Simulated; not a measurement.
The system is YAl2Si2.

```
Y Si Al
1.0
     4.19500    0.00000    0.00000
    -2.09750    3.63298    0.00000
     0.00000    0.00000    6.58100
Y Si Al
1 2 2
Cartesian
  0.0000 0.0000 0.0000
  2.0975 1.2110 4.8706
  0.0000 2.4220 1.7104
  2.0975 1.2110 2.3402
  0.0000 2.4220 4.2408
```

- Program: an electronic-structure code
- Task: single point
- Functional: PBE
- Potentials or basis: built-in PAW
- Cutoff: 420 eV (not typed: the program's choice for these potentials)
- k mesh: 7 × 7 × 4
- Occupations: fermi-dirac, width 0.05 eV
- Spin: no spin polarisation

On this cell: pressure 0.5 GPa; largest force 0.061 eV/Å; band gap on the k mesh none (metal or under the smearing width).

The same run follows on a disturbed copy (atoms moved at random, drawn with an rms of 0.05 Å):

```
Y Si Al
1.0
     4.19500    0.00000    0.00000
    -2.09750    3.63298    0.00000
     0.00000    0.00000    6.58100
Y Si Al
1 2 2
Direct
  0.00181 0.99196 0.00174
  0.66541 0.32686 0.73929
  0.32634 0.66021 0.26096
  0.65786 0.32227 0.34694
  0.32944 0.65397 0.64428
```

Problem. What changes?

Solution. The energy (extrapolated to zero smearing) moves by +3.2 meV/atom; pressure 0.6 GPa; largest force 0.344 eV/Å; band gap on the k mesh none (metal or under the smearing width).

Forces on the atoms (eV/Å):
```
Y   -0.160  0.014 -0.159
Si   0.033 -0.149 -0.054
Si   0.122 -0.129 -0.134
Al   0.013  0.119  0.322
Al  -0.008  0.145  0.025
```

Stress tensor (GPa, compression positive):
```
 0.85 -0.04  0.13
-0.04  0.77 -0.04
 0.13 -0.04  0.11
```

Of two timed runs behind this (PBE single point; inputs of 5 atoms), the shorter needed 2.1 s of wall time and the longer 8.3 s, on 2 threads of Arm Neoverse V1. Launch command: `dft run input.yaml --threads 2 --pin off --max-ram 5120MiB --backend cpu --events-out ev --progress --plain --runs-dir out`. The hosts were shared, and the program was a development build.
